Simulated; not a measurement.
## Si: the effect of functional

The system is Si.

```
CELL_PARAMETERS angstrom
-3.25756 3.25756 1.88314
3.25756 -3.25756 1.88314
3.25756 3.25756 -1.88314
ATOMIC_POSITIONS crystal
Si 0.82120 0.17880 0.00000
Si 0.17880 0.82120 0.00000
Si 0.82120 0.82120 0.64240
Si 0.17880 0.17880 0.35760
```

This isn't the form of Si at room conditions, which is diamond.

The cell isn't the ideal one: volume scaled by 0.94.

Alike in all runs:

| Item | Value |
| --- | --- |
| Program | unnamed code |
| Task | single point |
| Potentials or basis | all-electron LAPW, scalar-relativistic |
| Basis error allowed | 0.002 eV/atom |
| k mesh | 8 × 8 × 8 |
| Occupations | fermi-dirac, width 0.05 eV |
| Spin | no spin polarisation |

Problem. One run gave: gap on the mesh 0.04 eV; pressure 3.8 GPa; largest force 0.07 eV/Å. Which functional did it use?
A. r2SCAN
B. LDA
C. PBEsol

Solution. B.

| functional | cutoff | gap on the mesh (eV) | pressure (GPa) | largest force (eV/Å) |
| --- | --- | --- | --- | --- |
| LDA | 213 eV (chosen from the basis error) | 0.04 | 3.8 | 0.07 |
| PBEsol | 213 eV (chosen from the basis error) | 0.02 | 5.6 | 0.08 |
| r2SCAN | 212 eV (chosen from the basis error) | 0.23 | 6.4 | 0.10 |

A k mesh can miss the band edges.

Wall times with 4 atoms in the input: LDA single point, 8.7 s on 2 threads of Arm Neoverse V2; PBEsol single point, 10 s on 2 threads of Arm Neoverse V1; r2SCAN single point, 11 s on 2 threads of Arm Neoverse V2. The times give a sense of scale, and aren't a controlled comparison. The hosts were shared, and the program was a development build.
